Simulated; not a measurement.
Clean, relaxed (111) surface of Au, space group Fm-3m (No. 225) (top face towards +c; held atoms: 1, 2, 3, 4):

```xyz
12
Lattice="5.8028 0.0000 0.0000 -2.9014 5.0254 0.0000 0.0000 0.0000 20.7380" Properties=species:S:1:pos:R:3 pbc="T T T"
Au    1.4507    0.8376    8.0000
Au    0.0000    3.3502    8.0000
Au    4.3521    0.8376    8.0000
Au    2.9014    3.3502    8.0000
Au    2.9014    1.6751   10.4940
Au    1.4507    4.1878   10.4940
Au    0.0000    1.6751   10.4940
Au   -1.4507    4.1878   10.4940
Au   -1.4507    2.5127   12.9879
Au    0.0000    0.0000   12.9879
Au    1.4507    2.5127   12.9879
Au    2.9014    0.0000   12.9879
```

Computed with an electronic-structure code, DFT PBE+D3(BJ), scalar-relativistic, plane waves, PAW. Plane waves to 420 eV, a k mesh through Γ of 4×4×1 on the computed 15-atom cell and Gaussian smearing (0.10 eV); no spin polarisation. The cell repeats along c with a dipole correction in the vacuum.

COS is put on the top face, one molecule per 29.2 Å², and relaxed from 2 starts; the cell is lengthened along c to keep the vacuum. E_ads is per molecule, from the clean relaxed slab and the free relaxed molecule; negative means bound; no zero-point or thermal terms, forces under 0.04 eV/Å, and the free molecule is spin-polarised where open-shell. Heights count from the highest slab atom. Δp counts per cell along +c.

| start | E_ads (eV) | molecule | lowest atom's height (Å) | shortest contact | Δφ top (eV) | Δp (e·Å) |
| --- | --- | --- | --- | --- | --- | --- |
| flat, lowest atom O over a hollow Au-Au-Au site | -0.38 | whole | 3.33 | S–Au 3.63 Å | -0.28 | +0.048 |
| random tilt, lowest atom O over a hollow Au-Au-Au site | -0.40 | whole | 3.20 | S–Au 3.20 Å | -0.39 | +0.069 |

Each end is the local minimum that its start leads to.

Wall-clock times, where recorded: PBE+D3(BJ) cell relaxation, 4 s; PBE+D3(BJ) single point (3 runs, 3 to 15 atoms), 2.3 to 27 s each; PBE+D3(BJ) relaxation (3 runs, 12 to 15 atoms), 48 s to 9.5 min each. They ran on 4 threads of Arm Neoverse V1 or Arm Neoverse V2. Launch command: `dft run input.yaml --threads 4 --pin off --max-ram 10240MiB --backend cpu --events-out ev --progress --plain --runs-dir out`. This isn't a like-for-like benchmark. The hosts were shared, so the times are rough. The program was a development build.
